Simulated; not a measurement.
**MnSe (Fm-3m): does the start matter?**

Level of theory: PBE+U, U_eff = 3.0 eV (Dudarev form) on Mn d, fully localised double counting, 420 eV, PAW set soft_2, 6×6×6 mesh, Gaussian smearing of 0.05 eV; plane-wave PAW code unnamed.

```
CELL_PARAMETERS angstrom
0.00000 2.72400 2.72400
5.44800 2.72400 2.72400
5.44800 5.44800 0.00000
ATOMIC_POSITIONS crystal
Mn 0.00000 0.00000 0.00000
Se 0.50000 0.50000 0.00000
Mn 0.00000 0.00000 0.50000
Se 0.50000 0.50000 0.50000
```

The structure is that of a cell as deposited in COD, unrelaxed. The cell shown is twice the primitive one, so that more magnetic patterns fit.

Cell and atoms stay fixed, and the cell was started in 7 ways, of which 1 didn't converge and is left out, with spin–orbit coupling. The starts were built for 5 d electrons on Mn, a formal count that the converged states needn't keep. Starting moments of the plain starts: Mn1 (5.00, 0.00, 0.00); Mn3 (-5.00, 0.00, 0.00) μB (atoms counted from 1).

Energies count from the lowest free state found; constrained states (a lock kept on the moments, or spin off) can lie above or below free ones. A natural orbital (eigenvector of a shell's occupation matrix) is counted as filled above 0.75 (0.9 in a metal) and as partly filled from 0.35 up to that; ↑ and ↓ are the spin channels.

```tsv
state	reached from	ΔE (meV/atom)	gap (eV)	P (GPa)	cell spin moment (μB)	site spin moments (μB; Gaussian-weighted where vectors)	shell filling	orbital moments of the shells (μB)	Hubbard energy (eV/cell)	flags
1	typed shells with each spin channel wholly full or empty (5+0 electrons), held for 12 iterations; random orbitals: random mixtures, one electron more (draw 7); random orbitals: single harmonics, lower spin (4+1 electrons) (draw 4); 3 more	0.0	0.12	3.3	0.00	Mn1 (4.21, 0.00, 0.00); Mn3 (-4.21, 0.00, 0.00)	Mn 5 filled of 10 spin orbitals, 5.29 e	Mn1 (0.01, 0.00, 0.00); Mn3 (-0.01, 0.00, 0.00)	0.94	–
```

The lowest free state (state 1) has a gap of 0.12 eV (close to the smearing width). Its natural occupations are Mn1 spinors: 0.03 0.03 0.03 0.11 0.12 0.99 0.99 1.00 1.00 1.00; Mn3 spinors: 0.03 0.03 0.03 0.11 0.12 0.99 0.99 1.00 1.00 1.00. The Hubbard potential on a natural orbital is U(½ − λ), so on Mn1 an orbital at λ = 0.99 is pushed 2.6 eV below one at λ = 0.12 of the same shell (U × 0.87). The gap is 0.12 eV; it is smaller, since bands have width and a band edge can belong to other orbitals than these. The crystal field splits d orbitals too, which this count leaves out.

All 6 free starts end within 3 meV/atom of the lowest, but the starts that were left out might have ended elsewhere.

In the lowest free state the fixed cell carries a pressure of 3.3 GPa (the cell is smaller than this level of theory would relax to); relaxing would change energies and could change the order of close states.

The lowest state found needn't be the ground state of this level of theory. The value of U was drawn from a range and not derived for this compound; another value can change gaps, moments and the order of states. A gap on the mesh alone may shrink between mesh points.

Run times: 10 timed runs behind this (inputs of 4 atoms) took 68 s to 7.3 min of wall time each (median 2.2 min), on 4 threads of Arm Neoverse N1. Launch command: `dft run input.yaml --threads 4 --pin off --max-ram 6144MiB --backend cpu --events-out ev --progress --plain --runs-dir out`. The hosts were shared with other jobs. The program was a development build.
